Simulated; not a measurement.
An elastic constant from a strain scan in Al$_{3}$GaN$_{4}$

Computed with DFT PBE, scalar-relativistic, plane waves, PAW. Cutoff 420 eV, Γ-centred 6×8×4 k-points, Gaussian smearing of 0.05 eV. No spin polarisation. Energies are free energies at this smearing, counted from the undisturbed cell; pressure is positive in compression.

Zero of the scan (relaxed at this level; it needn't be the usual structure):

```
Al Ga N
1.0
     5.08300    0.00000   -0.00018
     0.00000    3.15106    0.00000
    -0.00358    0.00000    5.45540
Al Ga N
3 1 4
Direct
  0.50017 0.50000 0.16730
  0.00065 0.50000 0.83503
  0.00094 0.00000 0.33148
  0.49941 0.00000 0.66622
  0.11010 0.00000 0.66627
  0.12283 0.50000 0.16717
  0.62584 0.50000 0.84123
  0.62366 0.00000 0.32529
```

The cell is strained by ε times the Voigt pattern (0, 1, 0, 0, 0, 0) (xx, yy, zz, yz, xz, xy; engineering shear) with fractional coordinates fixed. The cell holds 8 atoms in V0 = 87.38 Å³. The stress column is τ = (1/V0) dE/dε, got from the stress tensor σ (compression positive) at each point as −det(1 + εP) σ : P(1 + εP)⁻¹, with P the pattern as a tensor.

```csv
ε,ΔE (meV/atom),τ (GPa)
-0.1000,183.177,-60.509
-0.0750,96.812,-41.382
-0.0500,40.460,-25.181
-0.0250,9.539,-11.504
0.0000,0.000,-0.005
0.0250,8.429,9.604
0.0500,31.798,17.571
0.0750,67.521,24.108
0.0875,89.252,26.896
0.1000,?,?
```

Which combination of elastic constants does this scan measure, and how large is it?

For small ε, τ = τ0 + Kε with K = pᵀCp, which for this pattern is C22 in the Cartesian frame shown. The parabola through τ at ε = -0.0250, 0 and 0.0250 has slope K = 422 GPa at zero. The energies per cell, E = NΔE, of the same two points give K = 2[E(ε₊)/ε₊ − E(ε₋)/ε₋]/[(ε₊ − ε₋)V0] = 422 GPa, in agreement. These are clamped-ion values.

Predict the withheld row at ε = 0.1000 from the harmonic law, and compare.

ΔE = V0(τ0 ε + Kε²/2)/N = 143.866 meV/atom and τ = 42.21 GPa. The calculation gives 113.278 meV/atom and 29.40 GPa: the energy lies 21 % below the harmonic value, as bonds soften when stretched.

Forces appear on the atoms along this scan, and letting them relax would lower the energy and soften the response.

Cost: 10 runs of about 2.9 core-minutes in all, on Intel Xeon Processor @ 2.70GHz (shared hosts).